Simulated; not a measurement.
# TiRu: response to strain

TiRu is deformed so: equal xx and yy strain of -1 %. What stress and forces result, by LAPW, PAW and all-electron datasets made for the crystal?

Computed with an electronic-structure code (DFT PBEsol, scalar-relativistic, unless a step's input says otherwise).

## 1. The structure to begin with

The structure is cubic, space group Pm-3m (No. 221). The conventional cell has a = 3.067 Å, b = 3.067 Å, c = 3.067 Å, α = 90.00°, β = 90.00°, γ = 90.00°. Around Ti (site symmetry m-3m) lie 8 Ru at 2.66 Å. Ru (site symmetry m-3m) has 8 Ti at 2.66 Å as nearest neighbours.

Coordinates:

```cif
data_structure
_symmetry_space_group_name_H-M 'P 1'
_symmetry_Int_Tables_number 1
_cell_length_a 3.0670
_cell_length_b 3.0670
_cell_length_c 3.0670
_cell_angle_alpha 90.000
_cell_angle_beta 90.000
_cell_angle_gamma 90.000
_cell_volume 28.85
loop_
_atom_site_label
_atom_site_type_symbol
_atom_site_fract_x
_atom_site_fract_y
_atom_site_fract_z
_atom_site_occupancy
Ti1 Ti 0.50000 0.50000 0.50000 1
Ru1 Ru 0.00000 0.00000 0.00000 1
```

Atoms are numbered in the order of the input: Ti1, Ru2.

## 2. The deformed structure

Space group Pm-3m before, P4/mmm after.

## 3. Full-potential LAPW

Input file input.yaml:

```yaml
crystal:
  lattice:
    - [3.03633, 0.0, 0.0]
    - [0.0, 3.03633, 0.0]
    - [0.0, 0.0, 3.067]
  atoms:
    - { symbol: Ti, position: [0.5, 0.5, 0.5] }
    - { symbol: Ru, position: [0.0, 0.0, 0.0] }
kpoints:
  mp_grid: { grid: [12, 12, 12] }
  band_path:
    path:
      - [0.0, 0.0, 0.0]
      - [0.0, 0.5, 0.0]
      - [0.5, 0.5, 0.0]
      - [0.0, 0.0, 0.0]
      - [0.0, 0.0, 0.5]
      - [0.0, 0.5, 0.5]
      - [0.5, 0.5, 0.5]
      - [0.0, 0.0, 0.5]
      - [0.0, 0.5, 0.0]
    npoints: 5
scf:
  occupations: { method: fermi_dirac, width: 0.05 }
hamiltonian:
  xc: pbesol
  pseudopotentials: { kind: all_electron, lapw: { basis_error: 0.0005 } }
output:
  forces: true
  stress: true
  eigenvalues: true
```

Run with:

```sh
$ dft run input.yaml --threads 1 --pin off --max-ram 3072MiB --backend cpu --events-out ev --progress --plain --runs-dir out
```

## 4. Frozen-core PAW

Input file input.yaml:

```yaml
crystal:
  lattice:
    - [3.03633, 0.0, 0.0]
    - [0.0, 3.03633, 0.0]
    - [0.0, 0.0, 3.067]
  atoms:
    - { symbol: Ti, position: [0.5, 0.5, 0.5] }
    - { symbol: Ru, position: [0.0, 0.0, 0.0] }
kpoints:
  mp_grid: { grid: [12, 12, 12] }
scf:
  occupations: { method: fermi_dirac, width: 0.05 }
hamiltonian:
  xc: pbesol
  pseudopotentials: { kind: paw }
output:
  forces: true
  stress: true
  eigenvalues: true
  efg: { contact_densities: true }
```

## 5. Datasets made for this crystal

input.yaml, as its differences from that of step 4:

```diff
@@ -14,3 +14,3 @@
   xc: pbesol
-  pseudopotentials: { kind: paw }
+  pseudopotentials: { kind: all_electron, datasets: crystal }
 output:
```

(Steps that only read results are left out.)

Before running it: what results should come out? Wanted: pressure; largest shear or deviatoric stress.

**Answer**, as computed:

| quantity | value |
| --- | --- |
| pressure | LAPW -0.11, PAW -0.08, crystal datasets -0.11 GPa |
| largest shear or deviatoric stress (LAPW) | 2.09 GPa |

In words: The largest part of the stress beyond the pressure is 2.09 GPa in size, in the zz component; the atoms are carried along and not relaxed. No run of the undeformed cell stands beside it, so the pressure holds what the given cell had before the change. PAW: stress within 0.03 GPa of LAPW. Crystal datasets: stress within 0.01 GPa of LAPW.

Cost: 3 timed runs behind this (inputs of 2 atoms) took 8.2 to 68 s of wall time each, on one thread of Arm Neoverse V2. The hosts were shared, so the times are rough. The program was a development build.
